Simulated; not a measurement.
¹³⁷Ba nuclear quadrupole resonance in BaBe₂P₂O₈

Cell: a Materials Project structure (computed, not necessarily an observed phase), atoms as given.

```cif
data_BaBe2P2O8
_symmetry_space_group_name_H-M 'P-3m1'
_symmetry_Int_Tables_number 164
_cell_length_a 5.1092
_cell_length_b 5.1092
_cell_length_c 7.5002
_cell_angle_alpha 90.000
_cell_angle_beta 90.000
_cell_angle_gamma 120.000
loop_
_atom_site_label
_atom_site_type_symbol
_atom_site_symmetry_multiplicity
_atom_site_Wyckoff_symbol
_atom_site_fract_x
_atom_site_fract_y
_atom_site_fract_z
Ba Ba 1 a 0.0000 0.0000 0.0000
Be Be 2 d 0.6667 0.3333 0.2975
P P 2 d 0.3333 0.6667 0.2920
O6 O 2 d 0.6667 0.3333 0.5076
O8 O 6 i 0.4958 0.9916 0.2116
```

One atom of each set is listed.

Method: Kohn–Sham DFT, PBE, plane waves and PAW, scalar-relativistic, 420 eV cutoff, Γ-centred 5×5×3 k-points, Fermi–Dirac smearing 0.02 eV.

¹³⁷Ba: I = 3/2, Q = 236.0 mb (year-2017 value). Static lattice, zero field.

**Question.** At which frequencies do the ¹³⁷Ba NQR lines lie?

**Answer.** For I = 3/2 there is one line, ν = (|C_Q|/2)(1 + η²/3)^½.

| site | atoms | V_zz (10²¹ V/m²) | C_Q (MHz) | η | line frequencies (MHz) |
| --- | --- | --- | --- | --- | --- |
| Ba | 1 | 7.40 | 42.2 | 0.00 | 21.1 |

**Question.** And for 135Ba (I = 3/2, Q = 153.0 mb) on Ba?

**Answer.** C_Q scales with Q to 27.4 MHz, with lines at 13.7 MHz.

An axis of threefold or higher order runs through Ba, so V_zz lies along it and η is zero.

Without spin–orbit coupling (the program notes it for Ba) the gradients can shift by some per cent, and by up to a factor of two, as the program warns.

Time and hardware: the run behind this (13 atoms in its input) took 18 s of wall time on one thread of Arm Neoverse V2. Command: `dft run input.yaml --threads 1 --pin off --max-ram 2560MiB --backend cpu --events-out ev --progress --plain --runs-dir out`. The host was shared, so the time is rough. The program was a development build.
